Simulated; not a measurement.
# InSb: a line through a two-coordinate scan

How does the energy of InSb (P4/mmm, No. 123; 2 atoms in the cell) vary with normal strain along x, at normal strain along z = 0.00 %?

Program: an electronic-structure code. Level of theory: DFT LDA, scalar-relativistic, plane waves, PAW. These are calculated values, not measurements.

18 further runs of the same task are left out: 1 that didn't finish, 17 set aside as unsound or not needed.

**1. Starting point**

Symmetry: P4/mmm, No. 123, tetragonal system. Conventional cell: a = 3.008 Å, b = 3.008 Å, c = 6.033 Å, α = 90.00°, β = 90.00°, γ = 90.00°. In (site symmetry 4/mmm) has 4 In at 3.01 Å and 2 Sb at 3.02 Å as nearest neighbours. Sb (site symmetry 4/mmm) has 4 Sb at 3.01 Å and 2 In at 3.02 Å as nearest neighbours.

Structure file:

```cif
data_structure
_symmetry_space_group_name_H-M 'P4/mmm'
_symmetry_Int_Tables_number 123
_cell_length_a 3.0083
_cell_length_b 3.0083
_cell_length_c 6.0325
_cell_angle_alpha 90.000
_cell_angle_beta 90.000
_cell_angle_gamma 90.000
_cell_volume 54.59
loop_
_atom_site_label
_atom_site_type_symbol
_atom_site_symmetry_multiplicity
_atom_site_Wyckoff_symbol
_atom_site_fract_x
_atom_site_fract_y
_atom_site_fract_z
_atom_site_occupancy
In1 In 1 a 0.00000 0.00000 0.00000 1
Sb1 Sb 1 b 0.00000 0.00000 0.50000 1
```

It goes back to an entry of the Materials Project, which need not be the stable form.

This cell was relaxed beforehand with the same method: volume 27.30 Å³/atom, gap on the mesh none (metal).

**2. What is varied**

The energy is mapped over two homogeneous strains (x along [1 0 0], y along [0 1 0], z along [0 0 1] of the conventional cell).

- normal strain along x: 7 values from −4.00 to 4.00 %
- normal strain along z: 7 values from −4.00 to 4.00 %

Nothing else is relaxed (symmetry fixes all fractional coordinates). Energies count from the relaxed crystal. Points are written as (first, second).

**3. The run at (−4.00 %, 0.00 %)**

input.yaml

```yaml
crystal:
  lattice:
    - [2.8879534118, 0.0, 0.0]
    - [0.0, 3.008284804, 0.0]
    - [0.0, 0.0, 6.0325054265]
  atoms:
    - { symbol: In, position: [0.0, 0.0, 0.0] }
    - { symbol: Sb, position: [0.0, 0.0, 0.5] }
basis:
  ecutwfc: 420
kpoints:
  mp_grid: { grid: [14, 14, 8] }
hamiltonian:
  xc: lda
  pseudopotentials: { kind: paw, paw: { folder: soft_1 } }
scf:
  occupations: { method: gaussian, width: 0.15 }
output:
  forces: true
  stress: true
  eigenvalues: true
```

Run with:

```console
> dft run input.yaml --threads 1 --pin off --max-ram 2048MiB --backend cpu --events-out ev --progress --plain --runs-dir out
```

Log (excerpt; [...] marks lines left out):

```text
Warning: <dir> the record states the generating functional pbe (its physics header spells it `PBE`), which answers neither for hamiltonian.xc's functional nor for the lda family's — results may be inconsistent (PPs are generated against a specific XC)
[...]
Warning: RAYON_NUM_THREADS=1 ignored (pool sized by the plan → 1); use --threads N
[...]
Pseudopotentials: kind: paw
Pseudopotential: In, paw, valence charge 13, recommended cutoff 420 eV (normal), <dir>
Pseudopotential: Sb, paw, valence charge 15, recommended cutoff 420 eV (normal), <dir>
Functional definition: SPW92
[...]
Crystal: 2 atoms, lattice volume = 52.409 Å³
Basis set: ecut = 420 eV, 999 PW (Γ)
Bands: 18, of which v1, the nominal top of the filled ones, is band 14 counted from 1 (13 counted from 0)
Symmetry: 8 space group operations
Space group: Pmmm (ITA 47), of the structure as read, at distance tolerance 3.7e-5 Å
k-points: 320 of 1568
[...]
SCF iter   1: F=—  HF=-11793.317188 eV  |F-HF|=—  |Δ(HF+E_count)|=         —  Δρ=2.47e-2  dr2=1.57e0  ethr=3.10e-3  ⟨swp⟩=5.7  Hψ=29436  notcnv=0
[...]
SCF iter   8: F=-11792.972046 eV  HF=-11792.972046 eV  |F-HF|=8.77e-9  |Δ(HF+E_count)|=   2.49e-8  Δρ=3.98e-6  dr2=9.98e-9  ethr=3.57e-10  ⟨swp⟩=7.2  Hψ=26152  notcnv=0
[...]
SCF converged after 8 iterations
Free energy (F): -11792.972046 eV
[...]
E sigma→0 (E₀):  -11792.966476 eV
Entropy (-TS):   -0.011139 eV (-5.570 meV/atom)
Fermi energy:    10.843467 eV
[...]
--- Forces (eV/Å), atoms counted from 1 ---
  atom   1  In     0.00000000     0.00000000     0.00000000
  atom   2  Sb    -0.00000000     0.00000000     0.00000000
[...]
--- Stress (GPa, compression-positive) ---
        5.015051       0.000000       0.000000
        0.000000       2.102707       0.000000
        0.000000       0.000000       0.966867
  P = ⅓ Tr σ = 2.6949 GPa (26.949 kbar)
--- Band table (eV; the first three rows and the last of 320) ---
  k-point 0: bands = ["-18.3921", "-18.1846", "-18.0758", "-18.0716", "-18.0660", "-4.2966", "-4.0098", "-3.5164", "-3.4600", "-3.3503", "-1.5980", "3.4548", "5.6271", "14.8957", "16.0499", "16.2374", "19.1564", "19.7882"]
[...]
```

Run time: 17 s. Hardware: 1 thread of Arm Neoverse V1, shared host; peak memory 0.49 GiB.

Energy on the map's scale: 15.1 meV/atom.

**4. Point (−2.67 %, 0.00 %)**

input.yaml, as its differences from that of step 3:

```diff
@@ -2,3 +2,3 @@
   lattice:
-    - [2.8879534118, 0.0, 0.0]
+    - [2.9279635997, 0.0, 0.0]
     - [0.0, 3.008284804, 0.0]
@@ -21 +21,5 @@
   eigenvalues: true
+  write_density: true
+  write_potential: true
+  elf: true
+  volumetric_format: npy
```

Run with:

```console
> dft run input.yaml --threads 1 --pin off --max-ram 2048MiB --backend cpu --events-out ev --progress --plain --runs-dir out
```

Log (excerpt; [...] marks lines left out):

```text
Warning: <dir> the record states the generating functional pbe (its physics header spells it `PBE`), which answers neither for hamiltonian.xc's functional nor for the lda family's — results may be inconsistent (PPs are generated against a specific XC)
[...]
Warning: RAYON_NUM_THREADS=1 ignored (pool sized by the plan → 1); use --threads N
[...]
[... 4 set-up lines as earlier in the session ...]
[...]
Crystal: 2 atoms, lattice volume = 53.135 Å³
Basis set: ecut = 420 eV, 1007 PW (Γ)
Bands: 18, of which v1, the nominal top of the filled ones, is band 14 counted from 1 (13 counted from 0)
[... 1 set-up line as earlier in the session ...]
Space group: Pmmm (ITA 47), of the structure as read, at distance tolerance 3.8e-5 Å
k-points: 320 of 1568
[...]
SCF iter   1: F=—  HF=-11793.330280 eV  |F-HF|=—  |Δ(HF+E_count)|=         —  Δρ=2.45e-2  dr2=1.58e0  ethr=3.10e-3  ⟨swp⟩=5.7  Hψ=29199  notcnv=0
[...]
SCF iter   8: F=-11792.989693 eV  HF=-11792.989693 eV  |F-HF|=1.52e-8  |Δ(HF+E_count)|=   3.52e-8  Δρ=5.47e-6  dr2=1.98e-8  ethr=3.57e-10  ⟨swp⟩=11.0  Hψ=43004  notcnv=0
[...]
SCF converged after 8 iterations
Free energy (F): -11792.989693 eV
[...]
E sigma→0 (E₀):  -11792.983405 eV
Entropy (-TS):   -0.012575 eV (-6.287 meV/atom)
Fermi energy:    10.618617 eV
[...]
--- Forces (eV/Å), atoms counted from 1 ---
  atom   1  In     0.00000000     0.00000000     0.00000000
  atom   2  Sb     0.00000000     0.00000000     0.00000000
[...]
--- Stress (GPa, compression-positive) ---
        2.905067       0.000000       0.000000
        0.000000       1.548244       0.000000
        0.000000       0.000000       0.644158
  P = ⅓ Tr σ = 1.6992 GPa (16.992 kbar)
--- Band table (eV; the first three rows and the last of 320) ---
  k-point 0: bands = ["-18.5552", "-18.3711", "-18.2665", "-18.2625", "-18.2570", "-4.4601", "-4.2004", "-3.7186", "-3.6829", "-3.5713", "-1.6847", "3.3370", "5.5026", "14.8010", "15.6719", "15.9344", "18.9914", "19.6561"]
[...]
```

Run time: 24 s. Hardware: 1 thread of Arm Neoverse V1, shared host; peak memory 0.48 GiB.

Density in a lattice plane of the grid's cell (edges 2.93 and 6.03 Å, at 0.000 of the third edge), which holds In and Sb.

Ten even steps from ' ' (0.08 e/Å³) to '@' (15.13 e/Å³):
```
++==::              ::==
::....              ....
                        
                        
                        
                        
                        
::::..              ..::
##++::              ::++
@@##==..          ..==##
##++::              ::++
::::..              ..::
                        
                        
                        
                        
                        
::....              ....
++==::              ::==
##++--..          ..--++
```
Columns run along the first of these edges and rows up along the second, over one cell in 12 and 20 even steps from the bottom left corner. Atoms in the plane (fractional): In at (0.00, 0.00), Sb at (0.00, 0.50).

ELF in the same plane.

Values, 12 rows by 6 columns:
```
0.08 0.20 0.26 0.35 0.26 0.20
0.27 0.25 0.26 0.22 0.26 0.25
0.48 0.43 0.25 0.13 0.25 0.43
0.47 0.49 0.45 0.28 0.45 0.49
0.11 0.27 0.45 0.48 0.45 0.27
0.10 0.12 0.42 0.53 0.42 0.12
0.11 0.27 0.45 0.48 0.45 0.27
0.47 0.49 0.45 0.28 0.45 0.49
0.48 0.43 0.25 0.13 0.25 0.43
0.27 0.25 0.26 0.22 0.26 0.25
0.08 0.20 0.26 0.35 0.26 0.20
0.02 0.07 0.28 0.36 0.28 0.07
```
Columns run along the first of these edges and rows up along the second, over one cell in 6 and 12 even steps from the bottom left corner. Atoms in the plane (fractional): In at (0.00, 0.00), Sb at (0.00, 0.50).

Both are smooth fields of the valence electrons: close to the nuclei they are not physical.

The highest ELF values outside the cores: 0.58 on the Sb–In line, 1.3 Å from Sb; 0.53 on the Sb–Sb line, 1.4 Å from Sb.

Energy on the map's scale: 6.3 meV/atom.

**5. Grid point (−1.33 %, 0.00 %)**

input.yaml, as its differences from that of step 4:

```diff
@@ -2,3 +2,3 @@
   lattice:
-    - [2.9279635997, 0.0, 0.0]
+    - [2.9682746161, 0.0, 0.0]
     - [0.0, 3.008284804, 0.0]
@@ -21,5 +21 @@
   eigenvalues: true
-  write_density: true
-  write_potential: true
-  elf: true
-  volumetric_format: npy
```

Run with:

```console
> dft run input.yaml --threads 1 --pin off --max-ram 2048MiB --backend cpu --events-out ev --progress --plain --runs-dir out
```

Log (excerpt; [...] marks lines left out):

```text
Warning: <dir> the record states the generating functional pbe (its physics header spells it `PBE`), which answers neither for hamiltonian.xc's functional nor for the lda family's — results may be inconsistent (PPs are generated against a specific XC)
[...]
Warning: RAYON_NUM_THREADS=1 ignored (pool sized by the plan → 1); use --threads N
[...]
[... 4 set-up lines as earlier in the session ...]
[...]
Crystal: 2 atoms, lattice volume = 53.867 Å³
Basis set: ecut = 420 eV, 1023 PW (Γ)
Bands: 18, of which v1, the nominal top of the filled ones, is band 14 counted from 1 (13 counted from 0)
[... 2 set-up lines as earlier in the session ...]
k-points: 320 of 1568
[...]
SCF iter   1: F=—  HF=-11793.332553 eV  |F-HF|=—  |Δ(HF+E_count)|=         —  Δρ=2.41e-2  dr2=1.57e0  ethr=3.10e-3  ⟨swp⟩=5.6  Hψ=29379  notcnv=0
[...]
SCF iter   8: F=-11792.999273 eV  HF=-11792.999273 eV  |F-HF|=5.90e-9  |Δ(HF+E_count)|=   1.86e-8  Δρ=3.50e-6  dr2=1.04e-8  ethr=3.57e-10  ⟨swp⟩=6.8  Hψ=25657  notcnv=0
[...]
SCF converged after 8 iterations
Free energy (F): -11792.999273 eV
[...]
E sigma→0 (E₀):  -11792.992783 eV
Entropy (-TS):   -0.012980 eV (-6.490 meV/atom)
Fermi energy:    10.395862 eV
[...]
--- Forces (eV/Å), atoms counted from 1 ---
  atom   1  In    -0.00000000    -0.00000000     0.00000000
  atom   2  Sb    -0.00000000    -0.00000000     0.00000000
[...]
--- Stress (GPa, compression-positive) ---
        1.344916      -0.000000      -0.000000
       -0.000000       0.758412      -0.000000
       -0.000000      -0.000000       0.289583
  P = ⅓ Tr σ = 0.7976 GPa (7.976 kbar)
--- Band table (eV; the first three rows and the last of 320) ---
  k-point 0: bands = ["-18.7195", "-18.5557", "-18.4541", "-18.4504", "-18.4475", "-4.6287", "-4.3890", "-3.9198", "-3.9029", "-3.7898", "-1.7719", "3.2200", "5.3784", "14.7051", "15.1272", "15.8182", "18.7966", "19.4132"]
[...]
```

Run time: 17 s. Hardware: 1 thread of Arm Neoverse V1, shared host; peak memory 0.49 GiB.

That is 1.5 meV/atom from the zero.

**6. Grid point (1.33 %, 0.00 %)**

input.yaml, as its differences from that of step 5:

```diff
@@ -2,3 +2,3 @@
   lattice:
-    - [2.9682746161, 0.0, 0.0]
+    - [3.0482949919, 0.0, 0.0]
     - [0.0, 3.008284804, 0.0]
```

Run with:

```console
> dft run input.yaml --threads 1 --pin off --max-ram 2048MiB --backend cpu --events-out ev --progress --plain --runs-dir out
```

Log (excerpt; [...] marks lines left out):

```text
Warning: <dir> the record states the generating functional pbe (its physics header spells it `PBE`), which answers neither for hamiltonian.xc's functional nor for the lda family's — results may be inconsistent (PPs are generated against a specific XC)
[...]
Warning: RAYON_NUM_THREADS=1 ignored (pool sized by the plan → 1); use --threads N
[...]
[... 4 set-up lines as earlier in the session ...]
[...]
Crystal: 2 atoms, lattice volume = 55.319 Å³
Basis set: ecut = 420 eV, 1069 PW (Γ)
Bands: 18, of which v1, the nominal top of the filled ones, is band 14 counted from 1 (13 counted from 0)
[... 2 set-up lines as earlier in the session ...]
k-points: 320 of 1568
[...]
SCF iter   1: F=—  HF=-11793.312018 eV  |F-HF|=—  |Δ(HF+E_count)|=         —  Δρ=2.33e-2  dr2=1.48e0  ethr=3.10e-3  ⟨swp⟩=5.6  Hψ=29387  notcnv=0
[...]
SCF iter   8: F=-11792.999220 eV  HF=-11792.999220 eV  |F-HF|=2.72e-9  |Δ(HF+E_count)|=   3.08e-8  Δρ=4.07e-6  dr2=9.52e-9  ethr=3.52e-10  ⟨swp⟩=3.2  Hψ=22545  notcnv=0
[...]
SCF converged after 8 iterations
Free energy (F): -11792.999220 eV
[...]
E sigma→0 (E₀):  -11792.992823 eV
Entropy (-TS):   -0.012793 eV (-6.397 meV/atom)
Fermi energy:    9.986887 eV
[...]
--- Forces (eV/Å), atoms counted from 1 ---
  atom   1  In    -0.00000000     0.00000000     0.00000000
  atom   2  Sb     0.00000000     0.00000000     0.00000000
[...]
--- Stress (GPa, compression-positive) ---
       -1.302803      -0.000000      -0.000000
       -0.000000      -0.705913      -0.000000
       -0.000000      -0.000000      -0.177159
  P = ⅓ Tr σ = -0.7286 GPa (-7.286 kbar)
--- Band table (eV; the first three rows and the last of 320) ---
  k-point 0: bands = ["-19.0665", "-18.9243", "-18.8344", "-18.8311", "-18.8290", "-4.9515", "-4.7357", "-4.3077", "-4.2925", "-4.1914", "-1.9570", "3.0032", "5.1345", "14.0996", "14.4998", "15.5903", "18.2262", "18.9072"]
[...]
```

Run time: 22 s. Hardware: 1 thread of Arm Neoverse V1, shared host; peak memory 0.5 GiB.

Energy on the map's scale: 1.5 meV/atom.

**7. Point (4.00 %, 0.00 %)**

input.yaml, as its differences from that of step 6:

```diff
@@ -2,3 +2,3 @@
   lattice:
-    - [3.0482949919, 0.0, 0.0]
+    - [3.1286161962, 0.0, 0.0]
     - [0.0, 3.008284804, 0.0]
```

Run with:

```console
> dft run input.yaml --threads 1 --pin off --max-ram 2048MiB --backend cpu --events-out ev --progress --plain --runs-dir out
```

Log:

```text
Warning: <dir> the record states the generating functional pbe (its physics header spells it `PBE`), which answers neither for hamiltonian.xc's functional nor for the lda family's — results may be inconsistent (PPs are generated against a specific XC)
Warning: <dir> the record states the generating functional pbe (its physics header spells it `PBE`), which answers neither for hamiltonian.xc's functional nor for the lda family's — results may be inconsistent (PPs are generated against a specific XC)
Warning: RAYON_NUM_THREADS=1 ignored (pool sized by the plan → 1); use --threads N
Engine: dft, aarch64-unknown-linux-gnu
[... 4 set-up lines as earlier in the session ...]
  exchange = slater_x
  correlation = pw_c
Crystal: 2 atoms, lattice volume = 56.777 Å³
Basis set: ecut = 420 eV, 1125 PW (Γ)
Bands: 18, of which v1, the nominal top of the filled ones, is band 14 counted from 1 (13 counted from 0)
[... 2 set-up lines as earlier in the session ...]
k-points: 320 of 1568
Non-local potential: In, projectors of the file, l = 0: 2, l = 1: 2, l = 2: 2, l = 3: 1
Non-local potential: Sb, projectors of the file, l = 0: 2, l = 1: 2, l = 2: 2, l = 3: 1
PAW form: soft (Blöchl's): semilocal exchange-correlation on the pseudo side does not see the compensation charge
PAW frozen core: In, regenerated for the run's functional, and the local potential with it (the file was generated under x = pbe(κ = 0.804, μ = 0.2195149727645171), c = pbe(β = 0.06672455060314922))
PAW frozen core: Sb, regenerated for the run's functional, and the local potential with it (the file was generated under x = pbe(κ = 0.804, μ = 0.2195149727645171), c = pbe(β = 0.06672455060314922))
PAW one-centre angular grid: In, 590 points (default); XC on 64 Gauss nodes
PAW one-centre angular grid: Sb, 590 points (default); XC on 64 Gauss nodes
Initial density: superposition of atomic densities (chi_scale 0.1, normalization cell, long waves kept (reshape's long-wave potential 0.04 eV rms))
Initial wavefunctions: pseudopotential atomic-orbital guess
Functional: x = slater, c = lda
SCF iter   1: F=—  HF=-11793.269808 eV  |F-HF|=—  |Δ(HF+E_count)|=         —  Δρ=2.22e-2  dr2=1.34e0  ethr=3.10e-3  ⟨swp⟩=5.6  Hψ=29067  notcnv=0
preconditioner: auto → Kerker (q_TF=auto, 2.425 Å⁻¹)  [metal: Δε(μ)=0.005 eV  Ē_g=14.173 eV  σ=0.150 eV  W_gap=0.02  n_scr=16 (ndim 8)  ℏωp=20.9 eV  f_vac=0.000  D(μ)=1.20/eV (n_scr^D=2)]
SCF iter   2: F=—  HF=-11793.086949 eV  |F-HF|=—  |Δ(HF+E_count)|=   1.83e-1  Δρ=1.32e-2  dr2=5.20e-1  ethr=3.10e-3  ⟨swp⟩=2.0  Hψ=9282  notcnv=0  defer=23
SCF iter   3: F=—  HF=-11792.978700 eV  |F-HF|=—  |Δ(HF+E_count)|=   1.08e-1  Δρ=2.71e-3  dr2=1.82e-2  ethr=1.86e-3  ⟨swp⟩=2.2  Hψ=7394  notcnv=0  defer=34
SCF iter   4: F=—  HF=-11792.976678 eV  |F-HF|=—  |Δ(HF+E_count)|=   2.02e-3  Δρ=1.30e-3  dr2=1.35e-3  ethr=6.51e-5  ⟨swp⟩=1.6  Hψ=8368  notcnv=0  defer=33
SCF iter   5: F=—  HF=-11792.976519 eV  |F-HF|=—  |Δ(HF+E_count)|=   1.59e-4  Δρ=2.95e-4  dr2=1.70e-4  ethr=4.81e-6  ⟨swp⟩=2.4  Hψ=8780  notcnv=0  defer=33
SCF iter   6: F=—  HF=-11792.976496 eV  |F-HF|=—  |Δ(HF+E_count)|=   2.30e-5  Δρ=6.80e-5  dr2=2.90e-6  ethr=6.07e-7  ⟨swp⟩=2.1  Hψ=7217  notcnv=0  defer=33
SCF iter   7: F=—  HF=-11792.976495 eV  |F-HF|=—  |Δ(HF+E_count)|=   5.68e-7  Δρ=1.64e-5  dr2=3.24e-7  ethr=1.04e-8  ⟨swp⟩=2.0  Hψ=10207  notcnv=0  defer=35
SCF iter   8: F=-11792.976495 eV  HF=-11792.976495 eV  |F-HF|=3.46e-9  |Δ(HF+E_count)|=   4.93e-8  Δρ=3.88e-6  dr2=1.42e-8  ethr=3.57e-10  ⟨swp⟩=7.4  Hψ=27815  notcnv=0
SCF 1 converged in 8 iterations: F = -11792.976495 eV  dr2 = 1.42e-8
SCF converged after 8 iterations
Free energy (F): -11792.976495 eV
Harris-Foulkes:  -11792.976495 eV  (|F-HF|=3.46e-9)
Internal energy: -11792.962982 eV  (E = F + TS)
E sigma→0 (E₀):  -11792.969738 eV
Entropy (-TS):   -0.013514 eV (-6.757 meV/atom)
Fermi energy:    9.616082 eV
--- Per-component energies (eV) ---
  E_band       = -201.103340
  E_kinetic    = 382.229580
  E_local      = -2647.199560  (includes V_loc(G=0)·N_el)
  E_nonlocal   = 723.389332
  E_hartree    = 1078.747099
  E_xc         = -241.545902
  E_vxc        = -182.878379  (∫ρ·V_xc dr)
  E_paw        = -8461.801374  (= ΣΔE_a)
  E_vpaw       = -634.138566  (= ΣTr[D̂ρ^β])
  E_aug_tail   = 0.000195  (compensation charges beyond the density's cutoff)
  E_ewald      = -2627.625696
  E_core_change = 0.843345  (= ΣΔE_core)
  E_smearing   = -0.013514  (= −TS)
  E_closure    = -0.000000  (closes the sum)
  Σ components = -11792.976495   (vs F -11792.976495, Δ=0.00e0)
--- Forces (eV/Å), atoms counted from 1 ---
  atom   1  In    -0.00000000     0.00000000     0.00000000
  atom   2  Sb     0.00000000     0.00000000     0.00000000
  max |Σ_I F_I| component: 5.07e-29 eV/Å
--- Stress (GPa, compression-positive) ---
       -3.615029      -0.000000      -0.000000
       -0.000000      -1.695183      -0.000000
       -0.000000      -0.000000      -0.456001
  P = ⅓ Tr σ = -1.9221 GPa (-19.221 kbar)
--- Band table (eV; the first three rows and the last of 320) ---
  k-point 0: bands = ["-19.4289", "-19.2909", "-19.2178", "-19.2130", "-19.2102", "-5.2610", "-5.0532", "-4.6788", "-4.6368", "-4.5578", "-2.1543", "2.8025", "4.8940", "13.1369", "14.2808", "15.3653", "17.4459", "17.8734"]
  k-point 1: bands = ["-19.4289", "-19.2907", "-19.2178", "-19.2130", "-19.2102", "-5.2609", "-5.0487", "-4.6790", "-4.6370", "-4.5578", "-2.1354", "2.4529", "5.4247", "13.1666", "14.3103", "14.5088", "17.4640", "17.7278"]
  k-point 2: bands = ["-19.4289", "-19.2903", "-19.2178", "-19.2130", "-19.2101", "-5.2607", "-5.0379", "-4.6794", "-4.6374", "-4.5578", "-2.0864", "1.8843", "6.5420", "12.9091", "13.2419", "14.3849", "17.4083", "17.5018"]
  k-point 319: bands = ["-19.3329", "-19.2781", "-19.2491", "-19.1930", "-19.1419", "-5.0353", "-4.8946", "-4.8488", "-4.6931", "-4.3587", "3.3301", "6.6303", "7.1967", "7.7850", "9.6491", "10.0342", "12.7329", "14.3138"]
```

It took 18 s on 1 thread of Arm Neoverse V1, shared host; peak memory 0.5 GiB.

Energy on the map's scale: 12.9 meV/atom.

**8. Results**

```
normal strain along x (%)  step  energy (meV/atom)  slope (meV/atom per %)  pressure (GPa)
                    −4.00     3               15.1                    −8.5            2.69
                    −2.67     4                6.3                    −4.9            1.70
                    −1.33     5                1.5                    −2.3            0.80
                     0.00     –                0.0                     0.0           −0.01
                     1.33     6                1.5                     2.2           −0.73
                     2.67     –                5.9                     4.3           −1.37
                     4.00     7               12.9                     6.2           −1.92
```

Energies count from the relaxed crystal. Rows without a step come from runs not printed here or follow by symmetry. Slopes come from the forces (and the stress, where the cell changes), not from differences of energies.

In words: The lowest point of the line is at 0.00 %, 0.0 meV/atom from the zero. A fit to energies and slopes at the lowest point and its two neighbours puts the minimum at −0.020 %, with a curvature of about 1.7 meV/atom per %². Divided by the reference volume, that is a stiffness of about 99 GPa for this pattern of strain. The highest point computed, at −4.00 %, lies 15.1 meV/atom above the lowest. This is one cut through a surface in two coordinates; it holds the lowest point sampled, which need not be a minimum. The runs treat Sb without spin-orbit coupling.
